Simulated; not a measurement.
FeSb2:

```
CELL_PARAMETERS angstrom
5.82300 0.00000 0.00000
0.00000 6.52300 0.00000
0.00000 0.00000 3.19400
ATOMIC_POSITIONS crystal
Sb 0.31180 0.14370 0.50000
Sb 0.68820 0.85630 0.50000
Sb 0.81180 0.35630 0.00000
Sb 0.18820 0.64370 0.00000
Fe 0.50000 0.50000 0.50000
Fe 0.00000 0.00000 0.00000
```

```yaml
Program: an electronic-structure code
Task: relaxation of cell and atoms
Functional: r2SCAN
Potentials_or_basis: built-in PAW
Cutoff: "500 eV (not typed: the program's choice for these potentials)"
k_mesh: 5 × 4 × 8
Occupations: fermi-dirac, width 0.05 eV
Spin: collinear spin, ferromagnetic start
Starting_moments: "[0.0, 0.0, 0.0, 0.0, 3.0, 3.0] μB"
```

At the start: volume 20.22 Å³/atom.

Task: Where does the relaxation end?

Result: It ends after 6 steps and the volume is 20.97 Å³/atom (+3.7 %); space group Pnnm (No. 58, to 0.05 Å); moment 2.61 μB per cell.

Step by step:
```csv
step,energy change (eV),largest force (eV/Å),volume (Å³)
1,0.0000,0.4540,121.32
2,-0.1433,0.1886,125.96
3,-0.1763,0.0162,125.20
4,-0.1777,0.0223,125.58
5,-0.1778,0.0037,125.80
6,-0.1800,0.0035,125.80
```

Final structure:
```xyz
6
Lattice="5.6570 0.0000 0.0000 0.0000 6.4982 0.0000 0.0000 0.0000 3.4220" Properties=species:S:1:pos:R:3 pbc="T T T"
Sb    1.6936    0.9288    1.7110
Sb    3.9634    5.5694    1.7110
Sb    4.5221    2.3203    0.0000
Sb    1.1349    4.1779    0.0000
Fe    2.8285    3.2491    1.7110
Fe    0.0000    0.0000    0.0000
```

Caveat: the magnetic or orbital state may not be the lowest; the plane-wave basis is chosen anew once the cell has moved, so the energies of steps on either side of that aren't comparable; only a ferromagnetic start was run, and an antiferromagnetic order may lie lower in energy; the PAW data sets come from PBE, with cores solved anew for the run's functional, which leaves a small shift of forces and pressure.

The r2SCAN cell relaxation behind this (6 atoms in its input) took 5.8 min (wall time) on 2 threads of AMD EPYC 7R13 (Zen 3), with a peak memory of 1.3 GiB. Launch command: `dft run input.yaml --threads 2 --pin off --max-ram 5632MiB --backend cpu --events-out ev --progress --plain --runs-dir out`. The host was shared, so the time is rough. The program was a development build.
